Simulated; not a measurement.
SCF settings and convergence: Mg

Mg is taken as a measured crystal structure (space group P6_3/mmc), 2 atoms in the cell. Source: COD entry 9013058, which need not be the ambient phase.

```
CELL_PARAMETERS angstrom
3.21470 0.00000 0.00000
-1.60735 2.78401 0.00000
0.00000 0.00000 5.22030
ATOMIC_POSITIONS crystal
Mg 0.33333 0.66667 0.25000
Mg 0.66667 0.33333 0.75000
```

Atoms are numbered from 1 in the order listed.

Method: DFT, r2SCAN, PAW, plane waves, scalar-relativistic.

* Plane-wave cutoff: 500 eV
* k-point mesh: 11×11×6 (Γ-centred)
* Occupations: Gaussian smearing, 0.1 eV
* Valence electrons: 20
* Spin: off

The starting density is a sum of atomic densities corrected by a trained network, so it is already close to self-consistency.

The run was started with:
```sh
dft run input.yaml --threads 2 --pin off --max-ram 5120MiB --backend cpu --events-out ev --progress --plain --runs-dir out
```

Machine: 2 threads of Arm Neoverse V1, on a shared host.

Each row changes the named settings. The search for lower states is off throughout, and rows that name a mixer don't switch to direct minimisation unless they say so. “A, then B” is a new run with the settings A changed by B. Counts include iterations that the program adds to test a close or to solve more bands, and some failed runs stop two short of their limit.

| settings | iteration limit | outcome | wall time (s) | result against the default run |
| --- | --- | --- | --- | --- |
| default SCF settings | default | converged in 6 iterations | 3.4 | reference |
| 0 bands beyond the filled ones | 50 | input refused | 0.09 | inconsistent input (scf.n_extra_bands, scf.occupations.method): n_bands = 10 leaves no empty band above the 10 bands per channel that the deck's 20 electrons occupy, [...] |
| 0 bands beyond the filled ones, then 12 bands beyond the filled ones | 50 | converged in 6 iterations | 3.7 | the same free energy |
| Methfessel–Paxton smearing, width 0.8 eV | 50 | converged in 6 iterations | 3.2 | free energy shifted by +9.3 meV/atom, zero-width estimate shifted by +6.6 meV/atom |
| density-residual threshold 1e-4 eV | default | converged in 6 iterations | 3.2 | the same free energy, the program's other tests kept it going past the loose threshold |
| linear mixing, β 0.7, no preconditioner | 50 | converged in 6 iterations | 3 | the same free energy |
| Broyden, β 0.9, history 8, no preconditioner | 50 | converged in 5 iterations | 3.1 | the same free energy |
| cutoff 350 eV | 50 | converged in 6 iterations | 2 | free energy shifted by +3.5 meV/atom |
| Fermi–Dirac width 0.01 eV, no switch to direct minimisation | 50 | converged in 6 iterations | 3.9 | free energy shifted by +0.3 meV/atom, zero-width estimate unchanged |
| linear mixing, β 0.4, Kerker | 50 | converged in 22 iterations | 6.3 | the same free energy |
| tetrahedron occupations | 50 | converged in 6 iterations | 3.3 | free energy shifted by +7.1 meV/atom, zero-width estimate shifted by +6.8 meV/atom, pressure -1.5 GPa against -1.3 |
| linear mixing, β 0.2, Kerker | 50 | converged in 45 iterations | 10 | the same free energy |

With the default settings (MSR1 mixing, preconditioner none) the run converges, with no gap on the k-mesh. At the default threshold and band count the same state takes 5 iterations at best (“Broyden, β 0.9, history 8, no preconditioner”) and 45 at worst (“linear mixing, β 0.2, Kerker”). 1 of 12 runs gave no result.
